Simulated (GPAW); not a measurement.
Crystal: Ga.

```xyz
4
Lattice="3.8170 -2.3266 0.0000 3.8170 2.3266 0.0000 0.0000 0.0000 4.4883" Properties=species:S:1:pos:R:3 pbc="T T T"
Ga    2.5773   -1.5260    1.1221
Ga    2.5773    1.5260    3.3662
Ga    5.0566    1.5260    3.3662
Ga    5.0566   -1.5260    1.1221
```

This isn't the form of Ga at room conditions, which is orthorhombic.

- Program: GPAW 26.7.0
- Task: relaxation of cell and atoms
- Functional: PBEsol
- Dispersion: D3(BJ)+ATM
- Potentials or basis: PAW data sets generated in the run's folder for this functional
- Cutoff: 600 eV
- Basis: pw
- k mesh: 6 × 6 × 5
- Occupations: fermi-dirac, width 0.05 eV
- Spin: no spin polarisation

At the start: pressure -1.5 GPa; volume 19.93 Å³/atom.

Problem. How do energy, volume and symmetry change on relaxing?

Solution. Over 16 steps the energy falls by 7.4 meV/atom and the volume is 19.24 Å³/atom (-3.5 %); space group Cmcm (No. 63, to 0.05 Å).

Step by step:
```
step  energy change (eV)  largest force (eV/Å)  pressure (GPa)  volume (Å³)
   1              0.0000                0.0399           -1.48        79.72
   2             -0.0018                0.0405           -1.37        79.56
   3             -0.0152                0.0727            0.47        77.13
   4             -0.0158                0.0643            0.37        77.24
   5             -0.0195                0.0567           -0.03        77.60
   6             -0.0222                0.1017           -0.09        77.55
   7             -0.0255                0.1259            0.01        77.25
   8             -0.0273                0.0947            0.13        76.99
   9             -0.0283                0.0276            0.15        76.92
  10             -0.0286                0.0143            0.05        77.03
  11             -0.0287                0.0181           -0.03        77.12
  12             -0.0288                0.0185           -0.11        77.19
  13             -0.0291                0.0155           -0.18        77.24
  14             -0.0294                0.0081           -0.20        77.20
  15             -0.0296                0.0037           -0.11        77.07
  16             -0.0296                0.0047           -0.02        76.96
```

Final structure:
```xyz
4
Lattice="3.8479 -2.2369 0.0000 3.8479 2.2369 0.0000 0.0000 0.0000 4.4705" Properties=species:S:1:pos:R:3 pbc="T T T"
Ga    2.6218   -1.4116    1.1176
Ga    2.6218    1.4117    3.3529
Ga    5.0739    1.4117    3.3529
Ga    5.0739   -1.4116    1.1176
```

Caveat: the real-space grid changes only in steps as the cell moves; pairwise dispersion overbinds metals, which lowers pressure and volume.

Time and hardware: the GPAW run behind this (4 atoms in its input) took 8.9 min (wall time) on one thread of Arm Neoverse V1. The host was shared with other jobs, which can slow a run.
